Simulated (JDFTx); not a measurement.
**CaS (Oldhamite) under changes of volume**

One of the cells (22.979 Å³/atom); the others are scaled copies at fixed shape and fractional positions:

```
Ca S
1.0
     0.00000    2.84300    2.84300
     2.84300    0.00000    2.84300
     2.84300    2.84300    0.00000
Ca S
1 1
Direct
  0.00000 0.00000 0.00000
  0.50000 0.50000 0.50000
```

* Program: JDFTx 1.7.0 (patched build)
* Functional: PBEsol
* Potentials or basis: PseudoDojo-SR-PBEsol-0.4.1-standard with smoothed tails
* Cutoff: 925 eV
* Density cutoff: 7401 eV
* k mesh: 8 × 8 × 8
* Occupations: fermi-dirac, width 0.05 eV
* Spin: no spin polarisation

```tsv
volume (Å³/atom)	energy over the lowest point (meV/atom)	pressure (GPa)	gap on the mesh (eV)
21.600	4.43	2.2	2.07
22.060	0.28	0.7	2.13
22.519	0.00	-0.5	2.18
22.979	3.21	-1.7	2.23
23.439	?	?	?
23.898	18.70	-3.7	2.32
24.358	30.39	-4.5	2.36
```

**Question.** What does the run at 23.439 Å³/atom give?

**Answer.** Energy over the lowest point 9.54 meV/atom; pressure -2.7 GPa; gap on the mesh 2.28 eV.

Worked out: A Birch-Murnaghan fit of order 3 (a polynomial in V^(-2/3)) to the other rows has its minimum at 22.32 Å³/atom with B0 = V·E''(V) = 62 GPa and B' = 4.2. It gives 9.56 meV/atom at 23.439 Å³/atom, against the run's 9.54, and -dE/dV = -2.7 GPa, against -2.7. A straight line through the other rows of the gap, of slope 2.4 eV per unit of ln V, gives 2.27 eV, against the run's 2.28.

Energies are extrapolated to zero smearing.

A mesh can miss the band edges.

Timing: 7 timed runs behind this (PBEsol equation of state; inputs of 2 atoms) needed 45 to 75 s of wall time each (median 46 s), on 2 threads of Arm Neoverse V1. Launch command: `jdftx -c 2 -i CaS.in -o CaS.out`. The hosts were shared with other jobs.
